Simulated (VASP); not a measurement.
**CsAu: single point with PBE**

Crystal: CsAu.

```xyz
2
Lattice="4.2580 0.0000 0.0000 0.0000 4.2580 0.0000 0.0000 0.0000 4.2580" Properties=species:S:1:pos:R:3 pbc="T T T"
Cs    2.1290    2.1290    2.1290
Au    0.0000    0.0000    0.0000
```

* Program: VASP 6.6.1
* Task: single point
* Functional: PBE
* Potentials or basis: VASP PAW PBE potentials, release 64 (Cs_sv, Au)
* Cutoff: 520 eV
* k mesh: 4 × 4 × 4
* Occupations: gaussian, width 0.1 eV
* Spin: no spin polarisation

```
Pressure               : 1.1 GPa
Band gap on the k mesh : 0.94 eV, indirect (least direct gap 1.55 eV)
```

Levels at points of the mesh, in eV from the valence-band top:
```tsv
k point	band 7	band 8	band 9	band 10	band 11	band 12	band 13	band 14
(0.00, 0.00, 0.00)	-2.53	-2.12	-2.12	-2.12	4.00	4.00	6.57	6.57
(0.50, 0.00, 0.00)	-2.10	-2.10	-2.08	-0.91	0.94	3.98	4.45	4.45
(0.50, 0.50, 0.00)	-2.28	-2.28	-1.90	-1.17	3.55	3.55	4.45	6.72
(0.50, 0.50, 0.50)	-2.10	-1.89	-1.89	0.00	1.55	1.55	1.55	9.18
```

Run time: 16 s on 1 thread of AMD EPYC 7R43 64-Core Processor (Zen 3) (shared host), peak memory 0.14 GiB.

Caveat: spin-orbit coupling is left out, which moves the levels of the heavy elements. A k mesh can miss the band edges.
